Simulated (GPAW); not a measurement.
# SnS (Cmcm) in GPAW: equation of state

How stiff is SnS in PBEsol, and what volume does it want? The cell is scaled to several volumes.

Program: GPAW 26.7.0. These are calculated values, not measurements. Logs are shortened: lines on timing, memory, paths and dates and some standing lists are left out, and cuts for length are marked. The log counts tension as positive stress, the text compression.

## (1) The crystal as given

The structure is orthorhombic, space group Cmcm (No. 63). Conventional cell: a = 4.148 Å, b = 11.480 Å, c = 4.177 Å, α = 90.00°, β = 90.00°, γ = 90.00°. Around Sn (site symmetry m2m) lie 5 S at 2.63 to 2.96 Å. S (site symmetry m2m) is surrounded by 5 Sn at 2.63 to 2.96 Å.

Measurements of this composition are mostly on another form, of space group No. 62.

## (2) Equation of state, PBEsol

The input, run.py:

```python
from ase import Atoms
from ase.eos import EquationOfState
from ase.io import Trajectory
from ase.units import GPa
from ase.parallel import parprint
from gpaw import GPAW, PW, setup_paths

setup_paths.insert(0, '.')

atoms = Atoms(['Sn', 'Sn', 'S', 'S'],
              cell=[[2.074, -5.74, 0.0],
                    [2.074, 5.74, 0.0],
                    [0.0, 0.0, 4.177]],
              scaled_positions=[[0.12, 0.88, 0.75],
                                [0.88, 0.12, 0.25],
                                [0.349, 0.651, 0.75],
                                [0.651, 0.349, 0.25]],
              pbc=True)

traj = Trajectory('eos.traj', 'w')
volumes, energies = [], []
for x in [0.94, 0.96, 0.98, 1.0, 1.02, 1.04, 1.06]:
    a = atoms.copy()
    a.set_cell(atoms.cell * x**(1 / 3), scale_atoms=True)
    calc = GPAW(mode=PW(600),
                xc='PBEsol',
                kpts={'size': (7, 7, 7), 'gamma': True},
                occupations={'name': 'fermi-dirac', 'width': 0.05},
                nbands=33,
                convergence={'density': 1e-05, 'energy': 1e-05},
                maxiter=150,
                txt=f'eos-{x:.2f}.txt')
    a.calc = calc
    energies.append(a.get_potential_energy(force_consistent=True))
    volumes.append(a.get_volume())
    p = -a.get_stress()[:3].mean() / GPa
    calc.write(f'eos-{x:.2f}.gpw')
    traj.write(a)
    parprint(f'{x:.2f} {volumes[-1]:10.4f} A^3 {energies[-1]:14.6f} eV {p:9.3f} GPa', flush=True)

v0, e0, B = EquationOfState(volumes, energies, eos='birchmurnaghan').fit()
parprint(f'V0 = {v0:.4f} A^3, E0 = {e0:.6f} eV, B0 = {B / GPa:.2f} GPa')
```

Potentials or basis: PAW data sets generated in the run's folder for this functional, pw.

The run is started by

```console
> gpaw-setup -f PBEsol S Sn
> OMP_NUM_THREADS=1 mpirun -n 4 gpaw python run.py
```

Standard output:

```text
__  _  _
 | _ |_)|_||  |
 |__||  | ||/\| - 26.7.0

Input parameters:
  mode=PW(ecut=600.0),
  convergence={'density': 1e-05, 'energy': 1e-05},
  kpts=MonkhorstPack(size=(7, 7, 7), gamma=True),
  maxiter=150,
  nbands=33,
  occupations=Occupations(name='fermi-dirac', width=0.05),
  xc=XC(name='PBEsol')

Diagonalizing LCAO Hamiltonian
Converting LCAO to pw mode

             Sn
           S

         S
       Sn

Atoms  # Å, Bohr magnetons
|   | symbol |        x |         y |        z |    initial magnetic moments |
|---|--------|----------|-----------|----------|-----------------------------|
| 0 |     Sn | 2.031662 |  4.273346 | 3.068798 | ( 0.0000,  0.0000,  0.0000) |
| 1 |     Sn | 2.031662 | -4.273346 | 1.022933 | ( 0.0000,  0.0000,  0.0000) |
| 2 |      S | 2.031662 |  1.698093 | 3.068798 | ( 0.0000,  0.0000,  0.0000) |
| 3 |      S | 2.031662 | -1.698093 | 1.022933 | ( 0.0000,  0.0000,  0.0000) |

Unit cell  # Å
| periodic |        x |         y |        z |  lengths |     angles |
|----------|----------|-----------|----------|----------|------------|
|      yes | 2.031662 | -5.622824 | 0.000000 | 5.978612 |  90.000000 |
|      yes | 2.031662 |  5.622824 | 0.000000 | 5.978612 |  90.000000 |
|      yes | 0.000000 |  0.000000 | 4.091731 | 4.091731 | 140.267987 |

Number of symmetries: 4
Symmetry operations  # r_c * U_cc + t_c -> r_c
|   | kind |            matrix            |
|---|------|------------------------------|
| 0 |  E   |  1, 0, 0,  0, 1, 0,  0, 0, 1 |
| 1 |  C2  |  0, 1, 0,  1, 0, 0,  0, 0,-1 |
| 2 |  σ   |  0,-1, 0, -1, 0, 0,  0, 0, 1 |
| 3 |  i   | -1, 0, 0,  0,-1, 0,  0, 0,-1 |

BZ-sampling:
  Number of BZ points: 343
  Number of IBZ points: 100

  Monkhorst-Pack size: [7, 7, 7]
  Monkhorst-Pack shift: [0, 0, 0]

K-points  # in reciprocal-cell coordinates
|     |                                coordinates |     weight |
|-----|--------------------------------------------|------------|
|   0 | (  0.00000000,   0.00000000,   0.00000000) | 0.00291545 |
|   1 | (  0.00000000,   0.00000000,   0.14285714) | 0.00583090 |
|   2 | (  0.00000000,   0.00000000,   0.28571429) | 0.00583090 |
|   3 | (  0.00000000,   0.00000000,   0.42857143) | 0.00583090 |
|   4 | (  0.14285714,  -0.14285714,  -0.42857143) | 0.00583090 |
|   5 | (  0.14285714,  -0.14285714,  -0.28571429) | 0.00583090 |
|   6 | (  0.14285714,  -0.14285714,  -0.14285714) | 0.00583090 |
|   7 | (  0.14285714,  -0.14285714,   0.00000000) | 0.00583090 |
|   8 | (  0.14285714,  -0.14285714,   0.14285714) | 0.00583090 |
|   9 | (  0.14285714,  -0.14285714,   0.28571429) | 0.00583090 |
| ... |                                            |            |
|  99 | (  0.42857143,   0.42857143,   0.42857143) | 0.01166181 |

Plane wave coefficients: 3144
Cutoff: 600.0 eV

Spin-components: 1 (collinear spins)
Bands:           33
Projectors:      22
Spin-degeneracy: 2
Datatype:        complex128

Parallelization:
  kpt:    4
  domain: 1
  band:   1

Density:
  Valence electrons: 40.0
  Components: 1
  Grid points: [35 35 24]
  Charge: 0.0  # |e|

Potential:
  Grid points: [35 35 24]

species:
  Sn:
    name:    Tin
    Z:       50.0
    valence: 14
    core:    36
    charge:  0.0  # [|e|]
    compensation charges:
      type: gauss
      rc: 0.38  # [Å]
      lmax: 2
    cutoffs:
      filter: 2.23  # [Å]
      core: 2.35  # [Å]
    projectors
    | kind |    occ | energy [eV] | rcut [Å] |
    |------|--------|-------------|----------|
    |   5s |  2.000 |     -10.584 |    1.201 |
    |   5p |  2.000 |      -3.711 |    1.270 |
    |   4d | 10.000 |     -25.798 |    1.185 |
    |    s |        |      16.628 |    1.201 |
    |    p |        |      23.501 |    1.270 |
    |    d |        |       1.413 |    1.185 |

    Using partial waves for Sn as LCAO basis

  S:
    name:    Sulfur
    Z:       16.0
    valence: 6
    core:    10
    charge:  0.0  # [|e|]
    compensation charges:
      type: gauss
      rc: 0.24  # [Å]
      lmax: 2
    cutoffs:
      filter: 1.77  # [Å]
      core: 1.66  # [Å]
    projectors
    | kind |    occ | energy [eV] | rcut [Å] |
    |------|--------|-------------|----------|
    |   3s |  2.000 |     -17.192 |    0.974 |
    |   3p |  4.000 |      -6.978 |    0.979 |
    |    s |        |      10.020 |    0.974 |
    |    p |        |      20.234 |    0.979 |
    |    d |        |       0.000 |    0.900 |

    Using partial waves for S as LCAO basis

Reference energy: -357552.205351  # eV

eigensolver:
  PPCG
  Converge bands: occupied
  niter=2

density mixing:
  MSR1-Mixer
  Pratt-step length: 0.05
  Maximum mixing coefficient: 0.75
  Old densities: 10
  SVD Regularization: 0.005
  Good broyden scale: 1.0
  Trust region scale: 1.0
  Backstep threshold: 4.0
  History deletion threshold: 6.0
  Fourier metric: weight=20.0, sigma=0.015

occupation numbers:
  Fermi-Dirac:
    width: 0.0500  # eV

poisson solver:
  ecut: 4800.0  # eV

xc functional:
  name: PBEsol with 2 nearest neighbor stencil

convergence criteria:
- Maximum integral of absolute [dens]ity change: 1e-05 electrons / valence electron
- Maximum [total energy] change in last 3 cyles: 1e-05 eV / valence electron
- Maximum integral of absolute [eigenst]ate change: 4e-08 eV^2 / valence electron
maximum number of iterations: 150

SCF iterations
|iter     | |      energy | eigst |  dens |
|---------|-|-------------|-------|-------|
|iter:   1| |  -20.041844 | +0.06 |       |
|iter:   2| |  -19.936143 | -1.86 | -1.26 |
|iter:   3| |  -19.526131 | -1.95 | -1.31 |
|iter:   4| |  -19.519787 | -2.94 | -1.86 |
|iter:   5| |  -19.516996 | -3.73 | -2.26 |
|iter:   6| |  -19.516940 | -4.70 | -2.61 |
|iter:   7| |  -19.516948c| -6.14 | -3.47 |
|iter:   8| |  -19.516949c| -7.23 | -4.03 |
|iter:   9| |  -19.516949c| -7.82c| -4.78 |
|iter:  10| |  -19.516949c| -8.12c| -5.40c|

Converged in 10 steps
Energy contributions relative to reference atoms: (reference = -357552.205351)

Energy contributions:
  Kinetic:          20.425336
  Coulomb:         -21.117907
  Zero:              0.124702
  External:          0.000000
  Xc:              -18.949052
  Entropy:          -0.000056
  Spinorbit:         0.000000
  ----------------------------
  Free energy:     -19.516977
  Extrapolated:    -19.516949

dipole moment: (0.000005, -0.000000, 0.000005)  # |e|*Ang

Fermi level: 6.619
Eigenvalues  # (at kpt = [0.000, 0.000, 0.000])
| band index |      eig [eV] | occ [0-2] |
|------------|---------------|-----------|
|          0 |       -15.035 |     2.000 |
|        ... |               |           |
|         12 |         0.205 |     2.000 |
|         13 |         0.393 |     2.000 |
|         14 |         1.624 |     2.000 |
|         15 |         2.387 |     2.000 |
|         16 |         2.856 |     2.000 |
|         17 |         3.771 |     2.000 |
[... 8 lines left out ...]
|         26 |        12.163 |     0.000 |
|         27 |        12.460 |     0.000 |
|        ... |               |           |
|         32 |        16.185 |     0.000 |

Gap: 0.539 eV
Transition (v -> c):
  (s=0, k=50, n=19, [0.29, 0.29, 0.00]) -> (s=0, k=96, n=20, [0.43, 0.43, 0.00])
Direct/indirect transitions are different
Direct gap: 0.775 eV
Transition at: (s=0, k=55, n=19, [0.43, -0.43, -0.29])

Stress tensor  # eV/Ang^3
|        x |         y |        z |
|----------|-----------|----------|
| 0.011979 |  0.000000 | 0.000000 |
| 0.000000 | -0.001660 | 0.000000 |
| 0.000000 |  0.000000 | 0.012590 |

# Writing to eos-0.94.gpw (mode='')
```

stdout:

```text
<dir> UserWarning: The angles between your unit-cell vectors are 90.0, 90.0 and 140.3 degrees.  Results may be wrong!  Please Niggli-reduce your unit-cell so that the angles are closer to 90 degrees:

  from ase.build import niggli_reduce
  niggli_reduce(atoms)

  warnings.warn(
<dir> UserWarning: The angles between your unit-cell vectors are 90.0, 90.0 and 140.3 degrees.  Results may be wrong!  Please Niggli-reduce your unit-cell so that the angles are closer to 90 degrees:

  from ase.build import niggli_reduce
  niggli_reduce(atoms)
[... 13 lines left out ...]
  warnings.warn(
0.94    93.4852 A^3     -19.516977 eV    -1.223 GPa
0.96    95.4743 A^3     -19.494778 eV    -2.434 GPa
0.98    97.4633 A^3     -19.458379 eV    -3.513 GPa
1.00    99.4524 A^3     -19.409308 eV    -4.475 GPa
1.02   101.4414 A^3     -19.348928 eV    -5.332 GPa
1.04   103.4305 A^3     -19.278503 eV    -6.095 GPa
1.06   105.4195 A^3     -19.199073 eV    -6.773 GPa
<dir> UserWarning: The minimum volume of your fit is not in your volumes.  You may not have a minimum in your dataset!
  warnings.warn(
<dir> UserWarning: The minimum volume of your fit is not in your volumes.  You may not have a minimum in your dataset!
  warnings.warn(
<dir> UserWarning: The minimum volume of your fit is not in your volumes.  You may not have a minimum in your dataset!
  warnings.warn(
V0 = 91.7572 A^3, E0 = -19.523397 eV, B0 = 65.33 GPa
<dir> UserWarning: The minimum volume of your fit is not in your volumes.  You may not have a minimum in your dataset!
  warnings.warn(
```

eos-0.98.txt:

```text
SCF iterations
|iter     | |      energy | eigst |  dens |
|---------|-|-------------|-------|-------|
|iter:   1| |  -20.035770 | +0.02 |       |
|iter:   2| |  -19.911334 | -1.89 | -1.25 |
|iter:   3| |  -19.467229 | -1.94 | -1.30 |
|iter:   4| |  -19.461010 | -2.97 | -1.85 |
|iter:   5| |  -19.458460 | -3.74 | -2.24 |
|iter:   6| |  -19.458360 | -4.68 | -2.60 |
[... 49 lines left out ...]
  (s=0, k=50, n=19, [0.29, 0.29, 0.00]) -> (s=0, k=96, n=20, [0.43, 0.43, 0.00])
Direct/indirect transitions are different
Direct gap: 0.858 eV
Transition at: (s=0, k=55, n=19, [0.43, -0.43, -0.29])

Stress tensor  # eV/Ang^3
|        x |        y |        z |
|----------|----------|----------|
| 0.025211 | 0.000000 | 0.000000 |
| 0.000000 | 0.014864 | 0.000000 |
| 0.000000 | 0.000000 | 0.025710 |

# Writing to eos-0.98.gpw (mode='')
```

Run time: 3.4 min. Hardware: 4 MPI ranks of Intel Xeon 6975P-C (Granite Rapids), shared host; peak memory 0.55 GiB.

What came out:

```
Equilibrium volume                        : 22.94 Å³/atom (rough: see the caveat)
Bulk modulus at fixed shape and positions : 65 GPa (rough)
```

Energy against volume, from the lowest point:
| volume (Å³/atom) | energy (meV/atom) |
| --- | --- |
| 23.371 | 0.00 |
| 23.869 | 5.55 |
| 24.366 | 14.65 |
| 24.863 | 26.92 |
| 25.360 | 42.01 |
| 25.858 | 59.62 |
| 26.355 | 79.48 |

Caveat: the minimum lies near or beyond the end of the volumes run; the cell was scaled at fixed shape and fractional positions, which overstates the stiffness of a crystal with free parameters, most of all of layers and chains; the cell was measured hot, at 905 K; the program warned that so skewed a cell can give wrong results.
